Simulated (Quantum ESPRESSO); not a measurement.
# TlBr (Pm-3m) in Quantum ESPRESSO: a series of runs, part 2 of 3

Quantum ESPRESSO 7.5. Earlier steps stand in the parts before.

**4. Dielectric tensor, PBEsol**

File pw.in:

```
&CONTROL
  calculation = 'scf'
  prefix = 'pwscf'
  outdir = './tmp'
  pseudo_dir = './pseudo'
  tprnfor = .true.
  tstress = .true.
  disk_io = 'low'
/
&SYSTEM
  ibrav = 0
  nat = 2
  ntyp = 2
  ecutwfc = 62
  nbnd = 16
  occupations = 'smearing'
  smearing = 'fd'
  degauss = 0.00367493
/
&ELECTRONS
  conv_thr = 4d-10
  electron_maxstep = 120
  mixing_beta = 0.5
/
ATOMIC_SPECIES
Tl   204.3800 Tl.upf
Br    79.9040 Br.upf
CELL_PARAMETERS angstrom
   3.9800000000    0.0000000000    0.0000000000
   0.0000000000    3.9800000000    0.0000000000
   0.0000000000    0.0000000000    3.9800000000
ATOMIC_POSITIONS angstrom
Tl     0.0000000000    0.0000000000    0.0000000000
Br     1.9900000000    1.9900000000    1.9900000000
K_POINTS automatic
6 6 6 1 1 1
```

File scf2.in:

```
&CONTROL
  calculation = 'scf'
  prefix = 'pwscf'
  outdir = './tmp'
  pseudo_dir = './pseudo'
  tprnfor = .true.
  tstress = .true.
  disk_io = 'low'
/
&SYSTEM
  ibrav = 0
  nat = 2
  ntyp = 2
  ecutwfc = 62
  nbnd = 16
  occupations = 'fixed'
/
&ELECTRONS
  conv_thr = 1d-13
  electron_maxstep = 120
  mixing_beta = 0.5
  startingpot = 'file'
  startingwfc = 'file'
/
ATOMIC_SPECIES
Tl   204.3800 Tl.upf
Br    79.9040 Br.upf
CELL_PARAMETERS angstrom
   3.9800000000    0.0000000000    0.0000000000
   0.0000000000    3.9800000000    0.0000000000
   0.0000000000    0.0000000000    3.9800000000
ATOMIC_POSITIONS angstrom
Tl     0.0000000000    0.0000000000    0.0000000000
Br     1.9900000000    1.9900000000    1.9900000000
K_POINTS automatic
6 6 6 1 1 1
```

File ph.in:

```
dielectric of TlBr
&INPUTPH
  prefix = 'pwscf'
  outdir = './tmp'
  tr2_ph = 1d-18
  fildyn = 'dyn'
  niter_ph = 90
  alpha_mix(1) = 0.7
  epsil = .true.
  trans = .false.
  zeu = .true.
/
0.0000000000 0.0000000000 0.0000000000
```

Potentials or basis: PseudoDojo 0.4.1 SR PBEsol standard.

On the command line:

```bash
$ OMP_NUM_THREADS=1 pw.x -in pw.in > pw.out
$ OMP_NUM_THREADS=1 pw.x -in scf2.in > scf2.out
$ OMP_NUM_THREADS=1 ph.x -in ph.in > ph.out
```

pw.out:

```text
This program is part of the open-source Quantum ESPRESSO suite
     for quantum simulation of materials; please cite
[... 9 lines left out ...]
     --------------------
     sticks:   dense  smooth     PW     G-vecs:    dense   smooth      PW
     Sum        1109    1109    325                28113    28113    4385

     Using Slab Decomposition

     bravais-lattice index     =            0
     lattice parameter (alat)  =       7.5211  a.u.
     unit-cell volume          =     425.4473 (a.u.)^3
     number of atoms/cell      =            2
     number of atomic types    =            2
     number of electrons       =        20.00
     number of Kohn-Sham states=           16
     kinetic-energy cutoff     =      62.0000  Ry
     charge density cutoff     =     248.0000  Ry
     scf convergence threshold =      4.0E-10
     mixing beta               =       0.5000
     number of iterations used =            8  plain     mixing
     Exchange-correlation= PBESOL
                           (   1   4  10   8   0   0   0)

     celldm(1)=   7.521110  celldm(2)=   0.000000  celldm(3)=   0.000000
     celldm(4)=   0.000000  celldm(5)=   0.000000  celldm(6)=   0.000000

     crystal axes: (cart. coord. in units of alat)
               a(1) = (   1.000000   0.000000   0.000000 )
               a(2) = (   0.000000   1.000000   0.000000 )
               a(3) = (   0.000000   0.000000   1.000000 )

     reciprocal axes: (cart. coord. in units 2 pi/alat)
[... 49 lines left out ...]
        k(    8) = (   0.2500000   0.2500000   0.4166667), wk =   0.2222222
        k(    9) = (   0.2500000   0.4166667   0.4166667), wk =   0.2222222
        k(   10) = (   0.4166667   0.4166667   0.4166667), wk =   0.0740741

     Dense  grid:    28113 G-vectors     FFT dimensions: (  40,  40,  40)

     Initial potential from superposition of free atoms

     starting charge      19.9955, renormalised to      20.0000
     Starting wfcs are   13 randomized atomic wfcs +    3 random wfcs

     Self-consistent Calculation

     iteration #  1     ecut=    62.00 Ry     beta= 0.50
     Davidson diagonalization with overlap
     ethr =  1.00E-02,  avg # of iterations =  4.8

     Threshold (ethr) on eigenvalues was too large:
     Diagonalizing with lowered threshold

     Davidson diagonalization with overlap
     ethr =  2.49E-04,  avg # of iterations =  1.8

     total energy              =    -152.91209309 Ry
     estimated scf accuracy    <       0.04921232 Ry
[... 57 lines left out ...]
     iteration # 10     ecut=    62.00 Ry     beta= 0.50
     Davidson diagonalization with overlap
     ethr =  2.24E-12,  avg # of iterations =  2.0

     End of self-consistent calculation

          k = 0.0833 0.0833 0.0833 (  3515 PWs)   bands (ev):

    -8.5216  -4.8467  -4.8467  -4.6903  -4.6895  -4.6895   0.3371   3.7798
     3.7798   4.3112  11.1858  11.4425  11.4425  13.1730  13.1730  17.0576
[... 43 lines left out ...]
    -8.0604  -4.8097  -4.8097  -4.7825  -4.6416  -4.6416   1.9930   3.2248
     3.2248   3.2274   7.5594   7.5594   8.2299  16.6665  17.2731  17.2731

     the Fermi energy is     6.0504 ev

!    total energy              =    -152.92488770 Ry
     estimated scf accuracy    <          5.8E-11 Ry
     smearing contrib. (-TS)   =      -0.00000000 Ry
     internal energy E=F+TS    =    -152.92488770 Ry

     The total energy is F=E-TS. E is the sum of the following terms:
     one-electron contribution =     -30.99455065 Ry
     hartree contribution      =      27.97699502 Ry
     xc contribution           =     -48.26233557 Ry
     ewald contribution        =    -101.64499650 Ry

     convergence has been achieved in  10 iterations

     Forces acting on atoms (cartesian axes, Ry/au):

     atom    1 type  1   force =     0.00000000    0.00000000    0.00000000
     atom    2 type  2   force =     0.00000000    0.00000000    0.00000000

     Total force =     0.000000     Total SCF correction =     0.000000

     Computing stress (Cartesian axis) and pressure

          total   stress  (Ry/bohr**3)                   (kbar)     P=      -12.15
  -0.00008257   0.00000000   0.00000000          -12.15        0.00        0.00
   0.00000000  -0.00008257   0.00000000            0.00      -12.15        0.00
   0.00000000   0.00000000  -0.00008257            0.00        0.00      -12.15

=------------------------------------------------------------------------------=
   JOB DONE.
=------------------------------------------------------------------------------=
```

ph.out:

```text
This program is part of the open-source Quantum ESPRESSO suite
     for quantum simulation of materials; please cite
         "P. Giannozzi et al., J. Phys.:Condens. Matter 21 395502 (2009);
         "P. Giannozzi et al., J. Phys.:Condens. Matter 29 465901 (2017);
         "P. Giannozzi et al., J. Chem. Phys. 152 154105 (2020);
     in publications or presentations arising from this work. More details at

     IMPORTANT: XC functional enforced from input :
[... 172 lines left out ...]
      E*z (        0.00000        0.00000       -2.10787 )

     INITIALIZATION:

     DIELECTRIC CONSTANT AND EFFECTIVE CHARGES:

      Additional routines

=------------------------------------------------------------------------------=
   JOB DONE.
=------------------------------------------------------------------------------=
```

It took 2.6 min on 1 thread of Intel Xeon at 2.50GHz (Skylake/Cascade Lake), shared host; peak memory 0.07 GiB.

What came out:

```yaml
Free_energy: -2080.6491 eV
Pressure: -1.2 GPa
Electronic_dielectric_tensor_diagonal: 6.20
Born_charges_mean_of_the_diagonal: Tl +2.11; Br -2.11 e
```

Levels at points of the mesh, in eV from the valence-band top:
| k point | band 7 | band 8 | band 9 | band 10 | band 11 | band 12 | band 13 | band 14 |
| --- | --- | --- | --- | --- | --- | --- | --- | --- |
| (0.08, 0.08, 0.08) | -4.60 | -1.15 | -1.15 | -0.62 | 6.25 | 6.51 | 6.51 | 8.24 |

Electronic dielectric tensor:
```
6.20 0.00 0.00
0.00 6.20 0.00
0.00 0.00 6.20
```

Born effective charge tensors (e):
atom 1, Tl
```
2.11 0.00 0.00
0.00 2.11 0.00
0.00 0.00 2.11
```
atom 2, Br
```
-2.11  0.00  0.00
 0.00 -2.11  0.00
 0.00  0.00 -2.11
```

**5. Dielectric tensor, WC**

pw.in, as its differences from that of step 4:

```diff
@@ -15,2 +15,3 @@
   nbnd = 16
+  input_dft = 'wc'
   occupations = 'smearing'
```

scf2.in, as its differences from that of step 4:

```diff
@@ -15,2 +15,3 @@
   nbnd = 16
+  input_dft = 'wc'
   occupations = 'fixed'
```

ph.in is that of step 4.

Potentials or basis: PseudoDojo 0.4.1 SR PBE standard.

On the command line:

```bash
$ OMP_NUM_THREADS=1 pw.x -in pw.in > pw.out
$ OMP_NUM_THREADS=1 pw.x -in scf2.in > scf2.out
$ OMP_NUM_THREADS=1 ph.x -in ph.in > ph.out
```

pw.out:

```text
This program is part of the open-source Quantum ESPRESSO suite
     for quantum simulation of materials; please cite
         "P. Giannozzi et al., J. Phys.:Condens. Matter 21 395502 (2009);
         "P. Giannozzi et al., J. Phys.:Condens. Matter 29 465901 (2017);
         "P. Giannozzi et al., J. Chem. Phys. 152 154105 (2020);
     in publications or presentations arising from this work. More details at

     IMPORTANT: XC functional enforced from input :
     Exchange-correlation= WC
                           (   1   4  11   4   0   0   0)
     Any further DFT definition will be discarded
     Please, verify this is what you really want

     Message from routine setup:
     using ibrav=0 with symmetry is DISCOURAGED, use correct ibrav instead

     G-vector sticks info
     --------------------
     sticks:   dense  smooth     PW     G-vecs:    dense   smooth      PW
     Sum        1109    1109    325                28113    28113    4385

     Using Slab Decomposition

     bravais-lattice index     =            0
     lattice parameter (alat)  =       7.5211  a.u.
     unit-cell volume          =     425.4473 (a.u.)^3
     number of atoms/cell      =            2
     number of atomic types    =            2
     number of electrons       =        20.00
     number of Kohn-Sham states=           16
     kinetic-energy cutoff     =      62.0000  Ry
     charge density cutoff     =     248.0000  Ry
     scf convergence threshold =      4.0E-10
[... 64 lines left out ...]
        k(    9) = (   0.2500000   0.4166667   0.4166667), wk =   0.2222222
        k(   10) = (   0.4166667   0.4166667   0.4166667), wk =   0.0740741

     Dense  grid:    28113 G-vectors     FFT dimensions: (  40,  40,  40)

     Initial potential from superposition of free atoms

     starting charge      19.9950, renormalised to      20.0000
     Starting wfcs are   13 randomized atomic wfcs +    3 random wfcs

     Self-consistent Calculation

     iteration #  1     ecut=    62.00 Ry     beta= 0.50
     Davidson diagonalization with overlap
     ethr =  1.00E-02,  avg # of iterations =  4.8

     Threshold (ethr) on eigenvalues was too large:
     Diagonalizing with lowered threshold

     Davidson diagonalization with overlap
     ethr =  2.28E-04,  avg # of iterations =  2.1

     total energy              =    -152.97862026 Ry
     estimated scf accuracy    <       0.04497036 Ry
[... 43 lines left out ...]
     iteration #  8     ecut=    62.00 Ry     beta= 0.50
     Davidson diagonalization with overlap
     ethr =  2.32E-10,  avg # of iterations =  2.0

     End of self-consistent calculation

          k = 0.0833 0.0833 0.0833 (  3515 PWs)   bands (ev):

    -8.5046  -4.8253  -4.8253  -4.6682  -4.6674  -4.6674   0.3188   3.7777
     3.7777   4.3112  11.1651  11.4265  11.4265  13.1493  13.1493  17.0458
[... 43 lines left out ...]
    -8.0387  -4.7890  -4.7890  -4.7614  -4.6186  -4.6186   1.9701   3.2210
     3.2220   3.2220   7.5365   7.5365   8.2092  16.6633  17.2701  17.2701

     the Fermi energy is     6.0562 ev

!    total energy              =    -152.99061740 Ry
     estimated scf accuracy    <          1.7E-10 Ry
     smearing contrib. (-TS)   =      -0.00000000 Ry
     internal energy E=F+TS    =    -152.99061740 Ry

     The total energy is F=E-TS. E is the sum of the following terms:
     one-electron contribution =     -30.79525306 Ry
     hartree contribution      =      27.90574884 Ry
     xc contribution           =     -48.45611668 Ry
     ewald contribution        =    -101.64499650 Ry

     convergence has been achieved in   8 iterations

     Forces acting on atoms (cartesian axes, Ry/au):

     atom    1 type  1   force =     0.00000000    0.00000000    0.00000000
     atom    2 type  2   force =     0.00000000    0.00000000    0.00000000

     Total force =     0.000000     Total SCF correction =     0.000000

     Computing stress (Cartesian axis) and pressure

          total   stress  (Ry/bohr**3)                   (kbar)     P=      -13.13
  -0.00008929   0.00000000   0.00000000          -13.13        0.00        0.00
   0.00000000  -0.00008929   0.00000000            0.00      -13.13        0.00
   0.00000000   0.00000000  -0.00008929            0.00        0.00      -13.13

=------------------------------------------------------------------------------=
   JOB DONE.
=------------------------------------------------------------------------------=
```

ph.out:

```text
This program is part of the open-source Quantum ESPRESSO suite
     for quantum simulation of materials; please cite
         "P. Giannozzi et al., J. Phys.:Condens. Matter 21 395502 (2009);
         "P. Giannozzi et al., J. Phys.:Condens. Matter 29 465901 (2017);
         "P. Giannozzi et al., J. Chem. Phys. 152 154105 (2020);
     in publications or presentations arising from this work. More details at

     IMPORTANT: XC functional enforced from input :
[... 172 lines left out ...]
      E*z (        0.00000        0.00000       -2.11113 )

     INITIALIZATION:

     DIELECTRIC CONSTANT AND EFFECTIVE CHARGES:

      Additional routines

=------------------------------------------------------------------------------=
   JOB DONE.
=------------------------------------------------------------------------------=
```

Run time: 2.5 min. Hardware: 1 thread of Intel Xeon at 2.50GHz (Skylake/Cascade Lake), shared host; peak memory 0.07 GiB.

Results:

```yaml
Free_energy: -2081.5434 eV
Pressure: -1.3 GPa
Electronic_dielectric_tensor_diagonal: 6.24
Born_charges_mean_of_the_diagonal: Tl +2.11; Br -2.11 e
```

Electronic dielectric tensor:
```
6.24 0.00 0.00
0.00 6.24 0.00
0.00 0.00 6.24
```

Born effective charge tensors (e):
atom 1, Tl
```
2.11 0.00 0.00
0.00 2.11 0.00
0.00 0.00 2.11
```
atom 2, Br
```
-2.11  0.00  0.00
 0.00 -2.11  0.00
 0.00  0.00 -2.11
```

Caveat: the potentials were made for another functional, which shifts forces and pressure. Spin-orbit coupling is left out, which matters for the levels of Tl.

[end of part 2 of 3]
